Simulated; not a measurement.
A 12-atom cell of RuSe2 (Pa-3) from a materials database was relaxed with 4 functionals in a PAW code, cell and atoms free, the symmetry of the start kept (meshes: PBE 4×4×4, r2SCAN 4×4×4, PBEsol 4×4×4, LDA 4×4×4). (Simulation; spin polarisation is off.)

The PBEsol result:
```
Ru Se
1.0
     5.91715    0.00000    0.00000
     0.00000    5.91715    0.00000
     0.00000    0.00000    5.91715
Ru Se
4 8
Cartesian
  0.0000 2.9586 2.9586
  2.9586 2.9586 0.0000
  2.9586 0.0000 2.9586
  0.0000 0.0000 0.0000
  2.2411 0.7175 5.1997
  0.7175 5.1997 2.2411
  5.1997 2.2411 0.7175
  3.6761 3.6761 3.6761
  2.2411 2.2411 2.2411
  0.7175 3.6761 5.1997
  5.1997 0.7175 3.6761
  3.6761 5.1997 0.7175
```

Space group Pa-3 (No. 205), cubic; conventional cell a = 5.917 Å, 17.26 Å³ an atom. Around Ru lie 6 Se at 2.46 Å; around Se lie 3 Ru at 2.46 Å and 1 Se at 2.49 Å.

Question: Order the functionals by the relaxed volume, smallest first.
A. r2SCAN
B. PBEsol
C. PBE
D. LDA

Answer: D (16.95 Å³/atom), B (17.26 Å³/atom), A (17.74 Å³/atom), C (17.98 Å³/atom).

Question: What lattice does PBE give?

Answer: a = 5.998 Å; the volume differs by +4.2 % from PBEsol's. Ru has 6 Se at 2.49 Å; Se has 3 Ru at 2.49 Å and 1 Se at 2.51 Å.

Question: What lattice does LDA give?

Answer: a = 5.881 Å; the volume differs by -1.8 % from PBEsol's. Around Ru lie 6 Se at 2.44 Å; around Se lie 3 Ru at 2.44 Å and 1 Se at 2.47 Å.

Question: Held at the r2SCAN cell, what mean stress do LDA and PBE find, and does its sign point to their own minimum?

Answer: Yes. LDA -6.89 GPa, and its relaxed volume is -4.5 % from r2SCAN's; PBE +2.00 GPa, and its relaxed volume is +1.4 % from r2SCAN's. Compression counts positive, so a positive stress asks for a larger cell.

Wall-clock times with 12 atoms in the input: LDA single point, 9.8 s; PBE band structure, 28 s; PBE relaxation, 32 s; PBEsol relaxation, 33 s; LDA relaxation, 38 s; r2SCAN relaxation, 62 s. They ran on 4 threads of Arm Neoverse N1. Launch command: `dft run input.yaml --threads 4 --pin off --max-ram 7372MiB --backend cpu --events-out ev --progress --plain --runs-dir out`. The times give a sense of scale, and aren't a controlled comparison. The hosts were shared, so the times are rough. The program was a development build.
